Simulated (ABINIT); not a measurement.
Runs of ABINIT 10.8.3 (patched build) on MnPd. Symmetry: Pm-3m, No. 221, cubic system. The conventional cell has a = 3.110 Å, b = 3.110 Å, c = 3.110 Å, α = 90.00°, β = 90.00°, γ = 90.00°. Pd (site symmetry m-3m) is surrounded by 8 Mn at 2.69 Å. Around Mn (site symmetry m-3m) lie 8 Pd at 2.69 Å. The cell comes from a database or a generator and needn't be the stable form of this composition.

```tsv
level	gap on the mesh (eV)	pressure (GPa)	moment (μB)
PBE	none	2.0	4.53
AM05	none	-5.3	4.53
RPBE	none	(b)	4.53
BLYP	none	8.9	4.47
PBEsol	none	(a)	4.53
LDA	none	-10.7	(c)
revPBE	none	5.1	4.53
```

Alike in all rows: task band structure; potentials or basis JTH PAW PBE v2.0; spin collinear, ferromagnetic start; cell as given; k mesh 7 × 7 × 7; cutoff (eV) 844; smearing fermi-dirac 0.05 eV.

Question: Fill in the values left out.

Answer: (a) -5.1; (b) 6.3; (c) 4.49.

Caveats: the PAW data sets were made with another functional, which shifts forces and pressure a little (some runs).

A k mesh can miss the band edges, and the runs leave out spin-orbit coupling on Pd.

A gap of «none» marks a metal or a gap under the smearing width.

Time and hardware: 7 timed runs behind this (inputs of 2 atoms) took 3 to 4.1 min of wall time each (median 3.1 min), on one thread of Arm Neoverse V1. Among them: LDA band structure, 3 min; RPBE band structure, 3.1 min; PBEsol band structure, 3.6 min; BLYP band structure, 4.1 min. This isn't a like-for-like benchmark. The hosts were shared, so the times are rough.
